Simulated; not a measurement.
# HfPd: what changed settings do

Aim: change settings of a sound input for HfPd at random, sound and unsound, see how each run ends, and step back from each failure until it runs.

Program: an electronic-structure code. Level of theory: DFT PBE, scalar-relativistic, plane waves, PAW for the reference; the trials change it, as their inputs show. These are calculated values, not measurements.

7 further runs of the same task are left out: 3 that didn't finish, 4 set aside as unsound or not needed.

**1. The system as given**

Symmetry: Pm-3m, No. 221, cubic system. The conventional cell has a = 3.306 Å, b = 3.306 Å, c = 3.306 Å, α = 90.00°, β = 90.00°, γ = 90.00°. Hf (site symmetry m-3m) has 8 Pd at 2.86 Å as nearest neighbours. Around Pd (site symmetry m-3m) lie 8 Hf at 2.86 Å.

Coordinates:

```
CELL_PARAMETERS angstrom
3.30558 0.00000 0.00000
0.00000 3.30558 0.00000
0.00000 0.00000 3.30558
ATOMIC_POSITIONS crystal
Hf 0.00000 0.00000 0.00000
Pd 0.50000 0.50000 0.50000
```

The structure comes from the Materials Project (structure only); it is used as listed.

**2. The reference input**

input.yaml

```yaml
crystal:
  lattice:
    - [3.30558441, 0.0, 0.0]
    - [0.0, 3.30558441, 0.0]
    - [0.0, 0.0, 3.30558441]
  atoms:
    - { symbol: Hf, position: [0.0, 0.0, 0.0] }
    - { symbol: Pd, position: [0.5, 0.5, 0.5] }
basis:
  ecutwfc: 420
kpoints:
  mp_grid: { grid: [4, 4, 4] }
hamiltonian:
  xc: pbe
scf:
  occupations: { method: gaussian, width: 0.1 }
output:
  forces: true
  stress: true
  eigenvalues: true
```

It was run beforehand and gave: -11347.7432 eV/atom at zero smearing, pressure 2.48 GPa, largest force 0.000 eV/Å, no gap on the mesh, in 6 SCF cycles and 2 s.

Settings here are deliberately varied, not converged. Energies are extrapolated to zero smearing. Many trials also carry a cap on SCF cycles, which stays when other changes are undone.

**3. Trial 1**

input.yaml: that of step 2 with these lines changed.

```diff
@@ -9,3 +9,3 @@
 basis:
-  ecutwfc: 420
+  ecutwfc: "15 Ry"
 kpoints:
@@ -13,5 +13,8 @@
 hamiltonian:
-  xc: pbe
+  xc: r2scan
+  dispersion: none
 scf:
-  occupations: { method: gaussian, width: 0.1 }
+  occupations: { method: fermi_dirac }
+  max_iter: 30
+  convergence: { dr2_threshold: "1e-4 eV" }
 output:
```

Started as:

```console
$ dft run input.yaml --threads 1 --pin off --max-ram 1331MiB --backend cpu --events-out ev --progress --plain --runs-dir out
```

The program printed, shortened:

```text
Warning: basis.ecutwfc = 204.08539684490998 eV is below the records' recommended 500 eV, and the density's cutoff is lower with it unless basis.ecutrho_ratio is high enough to keep the records' density cutoff: compare with a run at a higher cutoff
Warning: scf.convergence.dr2_threshold = 1e-4 eV is looser than this run's default, which is 1e-7 eV or tighter. The error in the forces grows as the threshold's square root, so leave the key out unless less accurate forces are enough
Warning: output.stress: scf.convergence.dr2_threshold = 1e-4 eV is looser than the 2e-10 eV advised for a printed stress (1e-10 eV for each atom of the cell: 2). What an SCF threshold leaves in a stress goes as its square root, and in the free energy as the threshold itself, and one [...]
Warning: RAYON_NUM_THREADS=1 ignored (pool sized by the plan → 1); use --threads N
[...]
Pseudopotentials: kind: paw
Pseudopotential: Hf, paw, valence charge 26, recommended cutoff 500 eV (meta_gga), Hf.paw
Pseudopotential: Pd, paw, valence charge 18, recommended cutoff 500 eV (meta_gga), Pd.paw
Functional definition: r2SCAN
[...]
Crystal: 2 atoms, lattice volume = 36.120 Å³
Basis set: ecut = 204.08539684490998 eV, 251 PW (Γ), exchange–correlation on 64×64×64 points (64 copies of the dense FFT grid, shifted against one another)
Bands: 27, of which v1, the nominal top of the filled ones, is band 22 counted from 1 (21 counted from 0)
Symmetry: 48 space group operations
Space group: Pm-3m (ITA 221), of the structure as read, at distance tolerance 3.3e-5 Å
k-points: 10 of 64
[...]
SCF iter   1: F=—  HF=-22707.020894 eV  |F-HF|=—  |Δ(HF+E_count)|=         —  Δρ=1.17e-1  dr2=2.87e0  dr2_τ=4.23e-1  ethr=1.77e-3  ⟨swp⟩=4.4  Hψ=951  notcnv=0
[...]
SCF iter   7: F=-22705.038046 eV  HF=-22705.038046 eV  |F-HF|=1.05e-7  |Δ(HF+E_count)|=   8.37e-6  Δρ=7.51e-5  dr2=1.82e-6  dr2_τ=1.52e-7  ethr=4.31e-8  ⟨swp⟩=4.2  Hψ=947  notcnv=0
[...]
SCF converged after 7 iterations
Free energy (F): -22705.038046 eV
[...]
E sigma→0 (E₀):  -22704.995464 eV
Entropy (-TS):   -0.085165 eV (-42.582 meV/atom)
Fermi energy:    21.227902 eV
[...]
--- Forces (eV/Å), atoms counted from 1 ---
  atom   1  Hf    -0.00000000    -0.00000000     0.00000000
  atom   2  Pd     0.00000000     0.00000000     0.00000000
[...]
--- Stress (GPa, compression-positive) ---
        4.560597       0.000000       0.000000
       -0.000000       4.560597       0.000000
        0.000000      -0.000000       4.560597
  P = ⅓ Tr σ = 4.5606 GPa (45.606 kbar)
--- Band table (eV; the first three rows and the last of 10) ---
  k-point 0: bands = ["-69.0317", "-45.2215", "-33.2627", "-33.2627", "-33.2627", "-12.3360", "-12.3360", "-12.3360", "2.5321", "2.5321", "2.5321", "2.5689", "2.6438", "2.6438", "2.6438", "12.6236", "15.2946", "15.2946", "16.9400", "16.9400", "16.9400", "21.6271", "21.6271", "25.5276", [...]
[...]
```

Run time: 3.1 s. Hardware: 1 thread of an x86-64 CPU, shared host; peak memory 0.31 GiB.

The run converges in 7 SCF iterations on 10 irreducible k-points: pressure 4.56 GPa, no gap on the mesh. It warns that the cutoff lies under the recommended one; that the SCF threshold is loose for the forces; that the typed SCF threshold is loose for the stress.

**4. Trial 2**

input.yaml: that of step 2 with these lines changed.

```diff
@@ -9,3 +9,3 @@
 basis:
-  ecutwfc: 420
+  ecutwfc: 310
 kpoints:
@@ -16,2 +16,5 @@
   occupations: { method: gaussian, width: 0.1 }
+  mixing: { algorithm: broyden, preconditioner: ldos }
+  initial_density: { chi_scale: 0, normalization: atom }
+  max_iter: 94
 output:
```

Started as:

```console
$ dft run input.yaml --threads 1 --pin off --max-ram 1331MiB --backend cpu --events-out ev --progress --plain --runs-dir out
```

The program printed, shortened:

```text
Warning: basis.ecutwfc = 310 eV is below the records' recommended 420 eV, and the density's cutoff is lower with it unless basis.ecutrho_ratio is high enough to keep the records' density cutoff: compare with a run at a higher cutoff
Warning: RAYON_NUM_THREADS=1 ignored (pool sized by the plan → 1); use --threads N
[...]
Pseudopotentials: kind: paw
Pseudopotential: Hf, paw, valence charge 26, recommended cutoff 420 eV (normal), Hf.paw
Pseudopotential: Pd, paw, valence charge 18, recommended cutoff 420 eV (normal), Pd.paw
Functional definition: PBE
[...]
Crystal: 2 atoms, lattice volume = 36.120 Å³
Basis set: ecut = 310 eV, 461 PW (Γ), exchange–correlation on 40×40×40 points (8 copies of the dense FFT grid, shifted against one another)
Bands: 27, of which v1, the nominal top of the filled ones, is band 22 counted from 1 (21 counted from 0)
Symmetry: 48 space group operations
Space group: Pm-3m (ITA 221), of the structure as read, at distance tolerance 3.3e-5 Å
k-points: 10 of 64
[...]
SCF iter   1: F=—  HF=-22698.623572 eV  |F-HF|=—  |Δ(HF+E_count)|=         —  Δρ=2.19e-1  dr2=2.53e1  ethr=3.10e-3  ⟨swp⟩=4.5  Hψ=947  notcnv=0
[...]
SCF iter  10: F=-22695.325638 eV  HF=-22695.325638 eV  |F-HF|=4.09e-8  |Δ(HF+E_count)|=   2.85e-7  Δρ=5.52e-6  dr2=1.58e-8  ethr=2.27e-10  ⟨swp⟩=5.1  Hψ=1033  notcnv=0
[...]
SCF converged after 10 iterations
Stability not checked: this state was not tested for a lower state beside it, because the mixer in use, unlike msr1, does not test its closes by its own steps (another_mixer; see scf.mixing.algorithm and scf.lower_state_search)
Free energy (F): -22695.325638 eV
[...]
E sigma→0 (E₀):  -22695.315162 eV
Entropy (-TS):   -0.020952 eV (-10.476 meV/atom)
Fermi energy:    21.383818 eV
[...]
--- Forces (eV/Å), atoms counted from 1 ---
  atom   1  Hf    -0.00000000    -0.00000000    -0.00000000
  atom   2  Pd     0.00000000    -0.00000000     0.00000000
[...]
--- Stress (GPa, compression-positive) ---
        2.838579       0.000000      -0.000000
        0.000000       2.838579       0.000000
        0.000000       0.000000       2.838579
  P = ⅓ Tr σ = 2.8386 GPa (28.386 kbar)
--- Band table (eV; the first three rows and the last of 10) ---
[... band rows left out ...]
[...]
```

Wall time 2 s (1 thread of an x86-64 CPU, shared host); peak memory 0.28 GiB.

The run converges in 10 SCF iterations on 10 irreducible k-points: energy 85.6 meV per atom above the reference, pressure 2.84 GPa, no gap on the mesh. It warns that the cutoff lies under the recommended one.

**5. Trial 3**

input.yaml: that of step 2 with these lines changed.

```diff
@@ -9,3 +9,4 @@
 basis:
-  ecutwfc: 420
+  ecutwfc: "43 Ry"
+  ecutrho_ratio: 2.5
 kpoints:
@@ -13,5 +14,6 @@
 hamiltonian:
-  xc: pbe
+  xc: revpbe
 scf:
-  occupations: { method: gaussian, width: 0.1 }
+  occupations: { method: tetrahedron }
+  max_iter: 59
 output:
```

Started as:

```console
$ dft run input.yaml --threads 1 --pin off --max-ram 1331MiB --backend cpu --events-out ev --progress --plain --runs-dir out
```

The program printed:

```text
Error: YAML parse error: error: line 11 column 18: invalid u32
  --> <input>:11:18
   |
 9 | basis:
10 |   ecutwfc: "43 Ry"
11 |   ecutrho_ratio: 2.5
   |                  ^ invalid u32
12 | kpoints:
13 |   mp_grid: { grid: [4, 4, 4] }
   |
```

Wall time 0.06 s (1 thread, shared host); peak memory 0.05 GiB.

The program refuses the input.

**6. Trial 3, with the density cutoff set back**

input.yaml: that of step 5 with these lines changed.

```diff
@@ -10,3 +10,2 @@
   ecutwfc: "43 Ry"
-  ecutrho_ratio: 2.5
 kpoints:
```

Started as:

```console
$ dft run input.yaml --threads 1 --pin off --max-ram 1331MiB --backend cpu --events-out ev --progress --plain --runs-dir out
```

The program printed, shortened:

```text
Warning: output.forces, output.stress, relax.cell or npt_langevin: where a Kohn–Sham band that disperses or a degenerate level is filled in part under the method tetrahedron, the forces or the stress that this run publishes need not agree with its energy (scf.occupations.method in the [...]
Warning: RAYON_NUM_THREADS=1 ignored (pool sized by the plan → 1); use --threads N
band count auto-derived: 28 (N_el = 44.0; filled up to band 22; 27 by the electrons, moments and atoms)
[...]
Pseudopotentials: kind: paw
Pseudopotential: Hf, paw, valence charge 26, recommended cutoff 420 eV (normal), Hf.paw
Pseudopotential: Pd, paw, valence charge 18, recommended cutoff 420 eV (normal), Pd.paw
Functional definition: revPBE
[...]
Crystal: 2 atoms, lattice volume = 36.120 Å³
Basis set: ecut = 585.044804288742 eV, 1189 PW (Γ), exchange–correlation on 54×54×54 points (8 copies of the dense FFT grid, shifted against one another)
Bands: 28, of which v1, the nominal top of the filled ones, is band 22 counted from 1 (21 counted from 0)
[...]
k-points: 10 of 64
[...]
SCF iter   1: F=—  HF=-22709.872270 eV  |F-HF|=—  |Δ(HF+E_count)|=         —  Δρ=6.36e-3  dr2=2.27e-2  ethr=1.77e-3  ⟨swp⟩=5.7  Hψ=1066  notcnv=0
[...]
SCF iter   7: F=-22709.872077 eV  HF=-22709.872077 eV  |F-HF|=5.23e-8  |Δ(HF+E_count)|=   4.05e-6  Δρ=1.09e-5  dr2=2.68e-8  ethr=2.27e-10  ⟨swp⟩=6.1  Hψ=1113  notcnv=0
[...]
SCF converged after 7 iterations
Stability not checked: this state was not tested for a lower state beside it, because cold or Methfessel-Paxton smearing, or corrected tetrahedra, fill the levels in a way that the test cannot read (fill_not_monotonic; see scf.lower_state_search)
Free energy (F): -22709.872077 eV
[...]
E sigma→0 (E₀):  -22709.872077 eV
Entropy (-TS):   -0.015660 eV (-7.830 meV/atom)
Fermi energy:    21.236728 eV
[...]
--- Forces (eV/Å), atoms counted from 1 ---
  atom   1  Hf     0.00000000    -0.00000000     0.00000000
  atom   2  Pd     0.00000000     0.00000000     0.00000000
[...]
--- Stress (GPa, compression-positive) ---
        5.761817       0.000000       0.000000
       -0.000000       5.761817       0.000000
        0.000000       0.000000       5.761817
  P = ⅓ Tr σ = 5.7618 GPa (57.618 kbar)
--- Band table (eV; the first three rows and the last of 10) ---
[... band rows left out ...]
[...]
```

Run time: 3.3 s. Hardware: 1 thread of an x86-64 CPU, shared host; peak memory 0.32 GiB.

The run converges in 7 SCF iterations on 10 irreducible k-points: pressure 5.76 GPa, no gap on the mesh. It warns that forces and stress under tetrahedra may miss the energy's slope.

(Part 1 of 2 ends here.)
